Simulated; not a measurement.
Wanted: the native input for a run.

| Quantity | Value |
| --- | --- |
| Task | band structure |
| Functional | HSEsol |
| Dispersion | D4 |
| Potentials or basis | built-in PAW |
| Cutoff | 420 eV (not typed: the program's choice for these potentials) |
| k mesh | 4 × 4 × 4 |
| Occupations | gaussian, width 0.1 eV |
| Spin | no spin polarisation |
| Path | [["X", "G", "Y"], ["L", "G", "Z"], ["N", "G", "M"], ["R", "G"]] |
| Points for each segment of the path | 4 |

TaRu:

```
Ta Ru
1.0
     3.24250   -0.00479    0.01714
    -0.00479    3.16107    0.00845
     0.01714    0.00845    3.15826
Ta Ru
1 1
Cartesian
  1.6274 1.5824 1.5919
  0.0000 0.0000 0.0000
```

The cell isn't the ideal one: cell strained at random at fixed volume.

One way to write it, as run:

input.yaml

```yaml
crystal:
  lattice:
    - [3.242498, -0.004786, 0.017144]
    - [-0.004786, 3.161073, 0.008449]
    - [0.017144, 0.008449, 3.158264]
  atoms:
    - { symbol: Ta, position: [0.5, 0.5, 0.5] }
    - { symbol: Ru, position: [0.0, 0.0, 0.0] }
hamiltonian:
  xc:
    exchange: hjs_pbesol
    correlation: pbesol
    exx: { coeff: 0.25, omega: 0.207 }
  pseudopotentials: { kind: paw }
  dispersion: d4
kpoints:
  mp_grid: { grid: [4, 4, 4] }
  band_path:
    path:
      - [[0.0, 0.5, 0.0], [0.0, 0.0, 0.0], [-0.5, 0.0, 0.0]]
      - [[-0.5, 0.5, 0.0], [0.0, 0.0, 0.0], [0.5, 0.0, 0.5]]
      - [[0.5, 0.5, 0.5], [0.0, 0.0, 0.0], [0.0, 0.0, 0.5]]
      - [[0.0, 0.5, 0.5], [0.0, 0.0, 0.0]]
    npoints: 4
scf:
  occupations: { method: gaussian, width: 0.1 }
  n_extra_bands: 6
output:
  forces: true
  stress: true
  eigenvalues: true
  fatbands: false
```

Potentials or basis: built-in PAW.

Launch:

```sh
$ dft run input.yaml --threads 2 --pin off --max-ram 5632MiB --backend cpu --events-out ev --progress --plain --runs-dir out
```

It gave:

The pressure is -16.9 GPa and the band gap on the k mesh is none (metal or under the smearing width).

Caveat: the k mesh is coarse (spacing up to 0.50 Å⁻¹), so the values aren't converged, least of all with exact exchange; so large a pressure means that the cell lies far from this level's equilibrium, or that cutoff or potentials fall short; spin-orbit coupling is left out, which moves the levels of the heavy elements; pairwise dispersion overbinds metals, which lowers pressure and volume; the PAW data sets come from PBE, with cores solved anew for the run's functional, which leaves a small shift of forces and pressure; the dispersion damping was fitted for another functional or another form of the correction; the thresholds are loose for stress.

Wall time 3.3 min on 2 threads of Intel(R) Xeon(R) Processor @ 2.50GHz (Skylake/Cascade Lake) (shared host), peak memory 0.86 GiB.
